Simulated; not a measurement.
A plane-wave DFT run (scalar-relativistic PAW potentials unless the input names others): input and command.

```yaml
crystal:
  lattice:
    - [-4.5316664361, 4.3814222145, -0.1794123866]
    - [-0.1794123866, 4.3814222145, -4.5316664361]
    - [-4.7110788227, 0.0, -4.7110788227]
  atoms:
    - { symbol: Cd, position: [0.0, 0.5, 0.5] }
    - { symbol: Mg, position: [0.0, 0.0, 0.5] }
    - { symbol: Cd, position: [0.0, 0.5, 0.0] }
    - { symbol: Mg, position: [0.0, 0.0, 0.0] }
    - { symbol: Cd, position: [0.5, 0.5, 0.5] }
    - { symbol: Cd, position: [0.5, 0.0, 0.5] }
    - { symbol: Cd, position: [0.5, 0.5, 0.0] }
    - { symbol: Cd, position: [0.5, 0.0, 0.0] }
basis:
  ecutwfc: 420
kpoints:
  mp_grid: { grid: [8, 7, 9] }
hamiltonian:
  xc: pbe
scf:
  occupations: { method: gaussian, width: 0.1 }
  max_iter: 80
output:
  forces: true
  eigenvalues: true
  stress: true
```

```bash
dft run input.yaml --threads 1 --pin off --max-ram 2560MiB --backend cpu --events-out ev --progress --plain --runs-dir out
```

Abridged log:
```
Warning: crystal.symmetry: narrowed to the stabiliser of the k-point mesh — unitary ops 16 → 4; excluded 12 operations that carry a point of the 8×7×9 mesh (shift [0, 0, 0]) off the mesh (the run samples exactly the mesh kpoints.mp_grid names, as under crystal.symmetry.detect: false, and its converged state has the mesh's symmetry, not the crystal's; ε∞, the Born charges and the force constants of a linear response (`dielectric:` by the response, `phonons.method: dfpt`) are averaged over those of the crystal's operations that the state keeps within a tolerance, where `mesh_tensors`, `unaverage ...
Pseudopotentials: kind: paw
Pseudopotential: Cd, paw, valence charge 20, recommended cutoff 420 eV (normal)
Pseudopotential: Mg, paw, valence charge 10, recommended cutoff 420 eV (normal)
Functional definition: PBE
Crystal: 8 atoms, lattice volume = 179.672 Å³
Basis set: ecut = 420 eV, 3523 PW (Γ), exchange–correlation on 90×90×90 points (8 copies of the dense FFT grid, shifted against one another)
Bands: 84, of which v1, the nominal top of the filled ones, is band 70 counted from 1 (69 counted from 0)
Symmetry: 4 space group operations
k-points: 253 of 504
Initial density: superposition of atomic densities (neutral atoms: chi_scale 0, normalization atom), corrected by the library's trained network
Initial wavefunctions: pseudopotential atomic-orbital guess
Functional: x = pbe(κ = 0.804, μ = 0.21951497), c = pbe(β = 0.06672455)
SCF iter   1: F=—  HF=-53374.711448 eV  |F-HF|=—  |Δ(HF+E_count)|=         —  Δρ=6.52e-4  dr2=7.20e-4  ethr=1.77e-3  ⟨swp⟩=5.8  Hψ=70999  notcnv=0  defer=289
SCF iter   2: F=—  HF=-53374.712753 eV  |F-HF|=—  |Δ(HF+E_count)|=   1.30e-3  Δρ=3.83e-4  dr2=2.98e-4  ethr=5.14e-7  ⟨swp⟩=2.7  Hψ=42564  notcnv=0  defer=378
SCF iter   3: F=—  HF=-53374.712844 eV  |F-HF|=—  |Δ(HF+E_count)|=   9.12e-5  Δρ=1.13e-4  dr2=4.15e-5  ethr=2.13e-7  ⟨swp⟩=2.0  Hψ=21539  notcnv=0  defer=378
SCF iter   4: F=—  HF=-53374.712967 eV  |F-HF|=—  |Δ(HF+E_count)|=   1.23e-4  Δρ=3.92e-5  dr2=3.50e-6  ethr=2.97e-8  ⟨swp⟩=2.0  Hψ=29041  notcnv=0  defer=378
SCF iter   5: F=—  HF=-53374.712967 eV  |F-HF|=—  |Δ(HF+E_count)|=   9.50e-8  Δρ=1.14e-5  dr2=2.46e-7  ethr=2.50e-9  ⟨swp⟩=2.9  Hψ=35283  notcnv=0  defer=378
SCF iter   6: F=-53374.712967 eV  HF=-53374.712967 eV  |F-HF|=9.79e-9  |Δ(HF+E_count)|=   4.95e-8  Δρ=3.55e-6  dr2=2.94e-8  ethr=7.14e-11  ⟨swp⟩=9.5  Hψ=87703  notcnv=0
SCF 1 converged in 6 iterations: F = -53374.712967 eV  dr2 = 2.94e-8
SCF converged after 6 iterations
Free energy (F): -53374.712967 eV
Harris-Foulkes:  -53374.712967 eV  (|F-HF|=9.79e-9)
Internal energy: -53374.697448 eV  (E = F + TS)
E sigma→0 (E₀):  -53374.705207 eV
Entropy (-TS):   -0.015519 eV (-1.940 meV/atom)
Fermi energy:    11.866756 eV
--- Forces (eV/Å), atoms counted from 1 ---
  atom   1  Cd     0.00000000     0.00000000     0.00000000
  atom   2  Mg     0.00000000     0.00000000     0.00000000
  atom   3  Cd     0.00000000     0.00000000     0.00000000
  atom   4  Mg     0.00000000     0.00000000     0.00000000
  atom   5  Cd     0.00000000     0.00000000     0.00000000
  atom   6  Cd     0.00000000     0.00000000     0.00000000
  atom   7  Cd     0.00000000     0.00000000     0.00000000
  atom   8  Cd     0.00000000     0.00000000     0.00000000
--- Stress (GPa, compression-positive) ---
       -0.133282       0.318182      -0.010350
        0.318182       0.094322      -0.160441
       -0.010350      -0.160441      -0.025373
  P = ⅓ Tr σ = -0.0214 GPa (-0.214 kbar)
```

One setting here is unusual or wrong in general: a mesh that breaks the symmetry (kpoints.mp_grid.grid: [8, 8, 8] → [8, 7, 9]). For this cell it did little harm to the result: the run converged in 6 SCF iterations with an energy at zero smearing 0.71 meV/atom above the reference's, pressure -0.02 GPa, largest force 0.000 eV/Å, no gap on the mesh. The program drops the symmetry operations that the mesh breaks, which leaves more k-points to solve, 253 here. The stress tensor, though, breaks the crystal's symmetry by up to 0.32 GPa, which comes from the mesh. A reference run on usual settings, whose relaxation ended at this geometry, converged, and the end of its own relaxation has pressure 0.00 GPa, largest force 0.000 eV/Å, no gap on the mesh.

The run took 2.4 min on 1 thread of Arm Neoverse V2 (shared host), peak memory 2.2 GiB.